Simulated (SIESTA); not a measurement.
**AgPd under changes of volume**

One of the cells (16.002 Å³/atom); the others are scaled copies at fixed shape and fractional positions:

```
Ag Pd
1.0
     1.41194    0.81519    4.63436
    -1.41194    0.81519    4.63436
     0.00000   -1.63037    4.63436
Ag Pd
1 1
Direct
  0.00000 0.00000 0.00000
  0.50000 0.50000 0.50000
```

The cell comes from a database or a generator and needn't be the stable form of this composition.

* Program: SIESTA 5.4.2
* Functional: LDA
* Potentials or basis: PseudoDojo 0.4 standard (LDA files)
* Basis: DZP (energy shift 0.003 Ry; two zetas on semicore shells)
* Grid cutoff: 800 Ry
* Energy shift: 0.003 Ry
* k mesh: 11 × 11 × 11
* Occupations: fermi-dirac, width 0.05 eV
* Spin: no spin polarisation

```tsv
volume (Å³/atom)	energy over the lowest point (meV/atom)	pressure (GPa)
15.042	0.00	0.5
15.362	2.76	-3.1
15.682	12.24	-6.3
16.002	?	?
16.322	48.17	-11.4
16.642	73.01	-13.4
16.963	101.78	-15.3
```

**Question.** What does the run at 16.002 Å³/atom give?

**Answer.** Energy over the lowest point 27.66 meV/atom; pressure -9.0 GPa.

Worked out: A Birch-Murnaghan fit of order 3 (a polynomial in V^(-2/3)) to the other rows has its minimum at 15.08 Å³/atom with B0 = V·E''(V) = 181 GPa and B' = 5.7 at fixed shape and positions, which overstates the stiffness. It gives 27.66 meV/atom at 16.002 Å³/atom, against the run's 27.66, and -dE/dV = -9.0 GPa, against -9.0.

Energies are extrapolated to zero smearing.

Caveats: short orbitals over semicore shells can move pressures by several GPa; the basis of atomic orbitals isn't converged, which shifts pressures, moduli and gaps.

Time and hardware: 6 of the runs behind this (LDA single point; inputs of 2 atoms) needed 2.6 to 3.4 min of wall time each (median 2.8 min), on one thread of Intel Xeon Platinum 8488C (Sapphire Rapids). Launch command of the longest: `siesta < AgPd.fdf > AgPd.out 2>&1`. The hosts were shared with other jobs.
